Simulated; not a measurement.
Two inputs for ZnCr₂Se₄

This input was run with an electronic-structure code:

```yaml
crystal:
  lattice:
    - [0.0, 5.2708579635, 5.2708579635]
    - [5.2708579635, 0.0, 5.2708579635]
    - [5.2708579635, 5.2708579635, 0.0]
  atoms:
    - { symbol: Zn, position: [0.5, 0.5, 0.5] }
    - { symbol: Zn, position: [0.75, 0.75, 0.75] }
    - { symbol: Cr, position: [0.125, 0.125, 0.125], spin: 3.0 }
    - { symbol: Cr, position: [0.625, 0.125, 0.125], spin: 3.0 }
    - { symbol: Cr, position: [0.125, 0.625, 0.125], spin: 3.0 }
    - { symbol: Cr, position: [0.125, 0.125, 0.625], spin: 3.0 }
    - { symbol: Se, position: [0.36541193, 0.90376421, 0.36541193] }
    - { symbol: Se, position: [0.88458807, 0.88458807, 0.34623579] }
    - { symbol: Se, position: [0.34623579, 0.88458807, 0.88458807] }
    - { symbol: Se, position: [0.88458807, 0.88458807, 0.88458807] }
    - { symbol: Se, position: [0.90376421, 0.36541193, 0.36541193] }
    - { symbol: Se, position: [0.36541193, 0.36541193, 0.36541193] }
    - { symbol: Se, position: [0.36541193, 0.36541193, 0.90376421] }
    - { symbol: Se, position: [0.88458807, 0.34623579, 0.88458807] }
magnetization:
  spin_polarized: true
kpoints:
  mp_grid: { grid: [8, 8, 8] }
scf:
  occupations: { method: fermi_dirac, width: 0.05 }
hamiltonian:
  xc: pbe
  pseudopotentials: { kind: paw }
output:
  forces: true
  stress: true
  populations: true
  efg:
    quadrupole_moments_barn: { Zn: 0.122, Cr: -0.15 }
    contact_densities: true
basis:
  ecutwfc: "14.7 Ry"
```

```sh
dft run input.yaml --threads 4 --pin off --max-ram 8192MiB --backend cpu --events-out ev --progress --plain --runs-dir out
```

It converged. Of its output the block on the nuclei alone is shown, without the SCF iterations, energies, forces and stress (one atom of each set):

```
--- PAW observables at the nuclei: V_zz in 10²¹ V/m², potentials from the cell's mean, atoms counted from 1 ---
  atom   1  Zn V_zz =    +0.000000   η = 0.0000   by run symmetry: forbidden   C_q = +0.0000 MHz
            electrostatic potential = -3930.957586 V   contact ρ = 166623.169937 e/Å³   contact ρ_s (e/Å³): all electrons +1.369248, valence +1.497058
  atom   3  Cr V_zz =    -0.886624   η = 0.0000   by run symmetry: allowed   C_q = +3.2158 MHz
            electrostatic potential = -2847.018601 V   contact ρ = 76321.726365 e/Å³   contact ρ_s (e/Å³): all electrons -0.702540, valence +3.006514
  atom   7  Se V_zz =    +6.416541   η = 0.0000   by run symmetry: allowed
            electrostatic potential = -4702.075234 V   contact ρ = 262891.119278 e/Å³   contact ρ_s (e/Å³): all electrons -0.232410, valence -0.060837
```

Question: Can these gradients be trusted, and how do they compare with a run on standard settings?

Answer: Not as converged values. Against the standard input the change is `basis.ecutwfc`: not typed → 14.7 Ry. A site carries the number of its first atom; V_zz in 10²¹ V/m².

```
site  V_zz standard  η standard  V_zz here  η here
  Cr          -1.08        0.00      -0.89    0.00
  Se           7.64        0.00       6.42    0.00
```

The largest change of V_zz is on Se, from 7.64 to 6.42. In per cent, |V_zz| changes by -16 on Se (all sites that start above 2). Sites without a gradient aren't listed. At these positions the changed run has forces up to 0.3 eV/Å, so its atoms aren't at their own equilibrium. SCF iterations: 15 and 13. New warnings: cutoff below recommended. In the changed run the cutoff of 200 eV lies below the one recommended for these PAW files, so its values aren't converged ones.

On the reference run: The run finds no gap above 0.1 eV (a metal, or nearly one), so the gradients can move by 10 % or more with the k-mesh. Semilocal functionals can leave a metal where correlation in the d or f shell opens a gap in the real compound, and that would change the values at and beside Cr. All moments are parallel here, as the start or the cell imposes; many such compounds order antiparallel, where fields and spin densities carried over to other atoms largely cancel. The magnetic order is the one that the run reached from its start moments, not necessarily the measured one.

Timing: of two timed runs behind this (inputs of 14 atoms), the shorter took 36 s of wall time and the longer 80 s, on 4 threads of Intel Xeon Platinum 8259CL (Skylake/Cascade Lake). The hosts were shared with other jobs. The program was a development build.
